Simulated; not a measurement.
**Equation of state of NbRu**

```
CELL_PARAMETERS angstrom
3.05347 0.00000 0.00000
0.00000 3.05347 0.00000
0.00000 0.00000 3.42502
ATOMIC_POSITIONS crystal
Nb 0.00000 0.00000 0.00000
Ru 0.50000 0.50000 0.50000
```

The cell is the one relaxed in the Materials Project (mp-432), not relaxed further here; entries there can be hypothetical.

Spin polarisation is left out, and whether a magnetic state lies lower isn't shown here.

Methods: DFT, r2SCAN, all-electron LAPW, scalar-relativistic; DFT, r2SCAN, PAW with the program's default frozen-core files, scalar-relativistic.

For LAPW: a Γ-centred 13×13×12 k mesh, Fermi–Dirac smearing of 0.03 eV, basis error target 0.25 meV/atom, no spin polarisation. PAW takes a cutoff of 500 eV at this cell (files made with PBE, cores remade for this functional). The runs share mesh, smearing and spin set-up. Plane-wave (PAW) pressures include the program's estimate of the Pulay term.

The cell above is scaled evenly, with fractional coordinates and shape held.

Estimate the equilibrium volume and bulk modulus that full-potential LAPW gives for this fixed shape.

V0 = 15.77 Å³/atom, B0 = 249 GPa, B0′ = 4.3, from a third-order Birch–Murnaghan fit to these pressures:
```csv
V/V(cell),V (Å³/atom),"P, LAPW (GPa)","P, PAW (GPa)","free energy over the lowest listed, PAW (meV/atom)"
0.9405,15.017,13.56,13.55,29.8
0.9800,15.648,2.00,2.00,0.0
1.0000,15.967,-2.99,-2.99,1.1
1.0200,16.286,-7.47,-7.47,11.6
1.0600,16.925,-15.11,-15.10,57.1
```

PAW's V0 lies 0.00 % from the all-electron value and its B0 0.0 %. With shape and internal coordinates held, B0 is an upper bound to the relaxed modulus.

Run times: 10 timed runs behind this (inputs of 2 atoms) took 17 s to 2.1 min of wall time each (median 66 s), on one thread of Arm Neoverse V1. Launch command: `dft run input.yaml --threads 1 --pin off --max-ram 2048MiB --backend cpu --events-out ev --progress --plain --runs-dir out`. The hosts were shared with other jobs. The program was a development build.
